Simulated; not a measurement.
Ga2AsP: a faulty run and its cure

Someone meant to compute Ga2AsP with PBEsol, plane waves and PAW and wrote this input.

```yaml
crystal:
  lattice:
    - [1.965109438, 1.134556463, 6.4172648725]
    - [-1.965109438, 1.134556463, 6.4172648725]
    - [0.0, -2.2691129261, 6.4172648725]
  atoms:
    - { symbol: Ga, position: [0.9975557, 0.9975557, 0.9975557] }
    - { symbol: Ga, position: [0.50249104, 0.50249104, 0.50249104] }
    - { symbol: P, position: [0.62501978, 0.62501978, 0.62501978] }
    - { symbol: As, position: [0.12493347, 0.12493347, 0.12493347] }
basis:
  ecutwfc: 420
kpoints:
  mp_grid: { grid: [12, 12, 12] }
hamiltonian:
  xc: optb88
scf:
  occupations: { method: gaussian, width: 0.02 }
output:
  forces: true
  stress: true
  eigenvalues: true
```

Command:

```bash
dft run input.yaml --threads 1 --pin off --max-ram 2560MiB --backend cpu --events-out ev --progress --plain --runs-dir out
```

Output, shortened:

```text
Error: YAML parse error: error: line 16 column 7: hamiltonian.xc: unknown variant `optb88`, expected one of `lda`, `lda-pw`, `pw92`, `pbe`, `pbesol`, `rpbe`, `revpbe`, `blyp`, `pbe0`, `revpbe0`, `b3lyp`, `b3lyp5`, `hse06`, `wpbeh`, `hiss`, `lc_wpbe`, `cam_b3lyp`, `hf`, `r2scan`, `r2scanh`, `r2scan0`, `r2scan50`
  --> <input>:16:7
   |
14 |   mp_grid: { grid: [12, 12, 12] }
15 | hamiltonian:
16 |   xc: optb88
   |       ^ hamiltonian.xc: unknown variant `optb88`, expected one of `lda`, `lda-pw`, `pw92`, `pbe`, `pbesol`, `rpbe`, `revpbe`, `blyp`, `pbe0`, `revpbe0`, `b3lyp`, `b3lyp5`, `hse06`, `wpbeh`, `hiss`, `lc_wpbe`, `cam_b3lyp`, `hf`, `r2scan`, `r2scanh`, `r2scan0`, `r2scan50`
17 | scf:
18 |   occupations: { method: gaussian, width: 0.02 }
   |
```

Question: What is the cause?
A. Starting moments without spin polarisation
B. A functional's name that the program doesn't know
C. Spin-orbit coupling without non-collinear spin
D. Lattice vectors converted from bohr twice
E. Starting moments far too small

Answer: B. The name isn't in the program's list. The cure is a listed name.

Fix:

```diff
 hamiltonian:
-  xc: optb88
+  xc: pbesol
```

Result of the mended run: a pressure of -0.40 GPa, a largest force of 0.025 eV/Å, a gap on the mesh of 0.93 eV.

The mended run took 46 s on 1 thread of Intel(R) Xeon(R) Platinum 8488C (Sapphire Rapids), with other jobs on the host, peak memory 0.63 GiB.